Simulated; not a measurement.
FeO2:

```
CELL_PARAMETERS angstrom
1.49585 0.86363 4.92114
-1.49585 0.86363 4.92114
0.00000 -1.72726 4.92114
ATOMIC_POSITIONS crystal
Fe 0.50000 0.50000 0.50000
O 0.23208 0.23208 0.23208
O 0.76792 0.76792 0.76792
```

The cell comes from a database or a generator and needn't be the stable form of this composition.

Base run:

```yaml
Program: an electronic-structure code
Functional: PBEsol
Potentials_or_basis: built-in PAW
Cutoff: 420 eV
Density_cutoff: 1680 eV
k_mesh: 10 × 10 × 10
Occupations: fermi-dirac, width 0.05 eV
Spin: collinear spin, ferromagnetic start
Starting_moments: "[3.0, 0.0, 0.0] μB"
Hubbard_terms: Fe d U = 3 eV
```

Its results: band gap on the k mesh none (metal or under the smearing width); pressure -7.4 GPa; net moment 4.00 μB per cell; site moments Fe +3.45; O +0.09 μB; largest force 0.542 eV/Å.

Task: The run is repeated on the same cell with these changes: hubbard terms from Fe d U = 3 eV to Fe d U = 6 eV. What comes out?

Result: Band gap on the k mesh none (metal or under the smearing width); pressure -2.7 GPa; net moment 4.00 μB per cell; site moments Fe +3.68; O -0.03 μB; largest force 0.184 eV/Å.

Caveats: the magnetic or orbital state may not be the lowest; a cell with one magnetic atom can't hold antiferromagnetic order, which such compounds often take; the PAW data sets come from PBE, with cores solved anew for the run's functional, which leaves a small shift of forces and pressure; the density of states is complete only up to the lowest level of the last band computed.

Not every run made on this cell is shown here.

Cost: of two timed runs behind this (inputs of 3 atoms), the shorter took 20 s of wall time and the longer 2.6 min, on 2 threads of Arm Neoverse V2. Launch command: `dft run input.yaml --threads 2 --pin off --max-ram 5632MiB --backend cpu --events-out ev --progress --plain --runs-dir out`. The hosts were shared, and the program was a development build.
